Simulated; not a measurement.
# ScGa: what symmetry allows forces and stress to be

```xyz
4
Lattice="1.8731 -5.1328 0.0000 1.8731 5.1328 0.0000 0.0000 0.0000 3.7408" Properties=species:S:1:pos:R:3 pbc="T T T"
Sc    1.8731   -3.6229    2.8056
Sc    1.8731    3.7902    0.9352
Ga    1.8731   -1.0141    2.8056
Ga    1.8731    0.8469    0.9352
```

Theory: DFT PBEsol, scalar-relativistic, plane waves, PAW.

Settings: cutoff 420 eV, Γ-centred mesh 12×12×12 on the computed 4-atom cell, Gaussian smearing of 0.10 eV; no spin polarisation.

This distorted cell has space group Amm2, with 4 operations.

Without a calculation: in which directions can each atom feel a force?

A force must be left unchanged by every operation that keeps its atom in place, so it lies in the space that those operations leave fixed. Atoms that the group maps onto each other feel forces of one size.
| atom | site symmetry | operations at the site | equivalent to atom | allowed force (Cartesian) |
| --- | --- | --- | --- | --- |
| Sc1 | mm2 | 4 | 1 | along (0.00, 1.00, 0.00) |
| Sc2 | mm2 | 4 | 2 | along (0.00, 1.00, 0.00) |
| Ga3 | mm2 | 4 | 3 | along (0.00, 1.00, 0.00) |
| Ga4 | mm2 | 4 | 4 | along (0.00, 1.00, 0.00) |

That leaves 4 independent force components of 12, tied by 1 condition that the forces sum to zero, so 3 remain. A relaxation in this cell that keeps the symmetry moves the atoms in these directions alone.

And the stress tensor?

It must be invariant under the point group, which leaves 3 independent components: yz, xz, xy vanish.

Do the computed values obey this?

Yes. Forces (eV/Å):
```
Sc1  0.000 -0.587  0.000
Sc2  0.000 -0.785  0.000
Ga3  0.000  1.592  0.000
Ga4  0.000 -0.220  0.000
```

Stress (GPa, compression positive, xx yy zz yz xz xy): 10.43 3.10 9.76 0.00 0.00 0.00. The program imposes the same operations on density, forces and stress, so this confirms the analysis and is no independent test of the calculation.

Time and hardware: the PBEsol single point behind this (4 atoms in its input) took 2.4 min of wall time on one thread (processor not recorded). Command: `dft run input.yaml --threads 1 --pin off --max-ram 1331MiB --backend cpu --events-out ev --progress --plain --runs-dir out`. The program was a development build.
